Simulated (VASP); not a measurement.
# NbH2: single point with PBE

NbH2:

```xyz
3
Lattice="0.0000 2.2815 2.2815 2.2815 0.0000 2.2815 2.2815 2.2815 0.0000" Properties=species:S:1:pos:R:3 pbc="T T T"
Nb    0.0000    0.0000    0.0000
H     1.1407    1.1407    1.1407
H     3.4223    3.4223    3.4223
```

| Property | Result |
| --- | --- |
| Program | VASP 6.6.1 |
| Task | single point |
| Functional | PBE |
| Potentials or basis | VASP PAW PBE potentials, release 64 (Nb_sv, H) |
| Cutoff | 520 eV |
| k mesh | 8 × 8 × 8 |
| Occupations | fermi-dirac, width 0.1 eV |
| Spin | no spin polarisation |
| Dipole correction | no |
| Further INCAR settings | ALGO = Fast; EDIFF = 1e-06; NBANDS = 14 |

| Quantity | Value |
| --- | --- |
| Pressure | -0.5 GPa |
| Band gap on the k mesh | none (metal or under the smearing width) |

Levels at points of the mesh, in eV from the Fermi level:
```
           k point  band 4  band 5  band 6  band 7  band 8  band 9  band 10  band 11
(0.00, 0.00, 0.00)  -31.24  -10.73   -1.37   -1.37   -1.37   -1.26     1.22     1.22
(0.50, 0.00, 0.00)  -31.33   -8.43   -5.03   -1.23   -1.23    2.59     2.59     5.05
(0.50, 0.50, 0.00)  -31.47   -7.57   -5.11   -4.35    2.75    2.83     2.83     7.10
```

It took 15 s on 1 thread of AMD EPYC 7R13 Processor (Zen 3), on a shared host, peak memory 0.11 GiB.
